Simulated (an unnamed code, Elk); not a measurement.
## GaNi: near-edge spectrum at the Ni L3 edge

```
Ga Ni
1.0
     2.87758    0.00000    0.00000
     0.00000    2.87758    0.00000
     0.00000    0.00000    2.87758
Ga Ni
1 1
Cartesian
  0.0000 0.0000 0.0000
  1.4388 1.4388 1.4388
```

Atoms are numbered in the order listed.

The cell is the one relaxed in the Materials Project (mp-1941), not relaxed further here; entries there can be hypothetical.

Spin polarisation is left out, and whether a magnetic state lies lower isn't shown here.

Level of theory: Elk 11.2.3 with local patches, DFT, PBE, all-electron APW+lo, Dirac cores, scalar-relativistic bands with second-variational spin-orbit coupling.

Sampling and basis: a Γ-centred 10×10×10 k mesh, Fermi–Dirac smearing of 0.272 eV, R·Kmax = 8 on the mean sphere radius, lmax = 10, no spin polarisation; the unnamed code's LAPW agrees with Elk's plain run of this crystal in finding no gap (where the two part, Elk's levels and gaps are left out); second-variational spin–orbit splittings of p shells run somewhat low.

The Ni 2p shell is put among the bands by a local orbital, and Im ε is summed over dipole transitions between independent particles: no core hole and no many-body shifts, Lorentzian width 0.27 eV, then smoothed by a Gaussian of σ = 0.45 eV. The mean is that of the xx, yy and zz components. Energies count from the threshold (the core level to the lowest empty state), 831 eV on the Kohn–Sham scale; measured edges lie higher. Transitions from the deeper spin–orbit partner start 17.3 eV higher and lie outside the range shown. Heights depend on the basis, and the smearing of the occupations adds weight just under the threshold. Peak positions grow less certain, by 1 to 2 eV, past some 12 eV over an onset, and fine ripples come from the finite k mesh.

**Question.** Where do the distinct peaks (prominence of 5 units or more within the range shown) of the orientation-averaged spectrum lie (height, with the largest as 100)?

**Answer.** 1.9 eV (100), 10.9 eV (32).

**Question.** Tabulate the spectrum, scaled to 100 at the maximum of the mean.

**Answer.** 
| E − threshold (eV) | mean |
| --- | --- |
| -1.4 | 16 |
| -0.5 | 51 |
| 0.4 | 76 |
| 1.4 | 87 |
| 2.3 | 96 |
| 3.2 | 75 |
| 4.2 | 60 |
| 5.1 | 56 |
| 6.0 | 50 |
| 7.0 | 42 |
| 7.9 | 38 |
| 8.8 | 34 |
| 9.7 | 27 |
| 10.7 | 32 |
| 11.6 | 29 |
| 12.5 | 27 |
| 13.5 | 30 |
| 14.4 | 28 |
| 15.3 | 23 |

Wall times with 2 atoms in the input: unnamed code, 47 s on one thread of Arm Neoverse V1. The times give a sense of scale. Some hosts were shared, so the times are rough. The unnamed code was a development build.
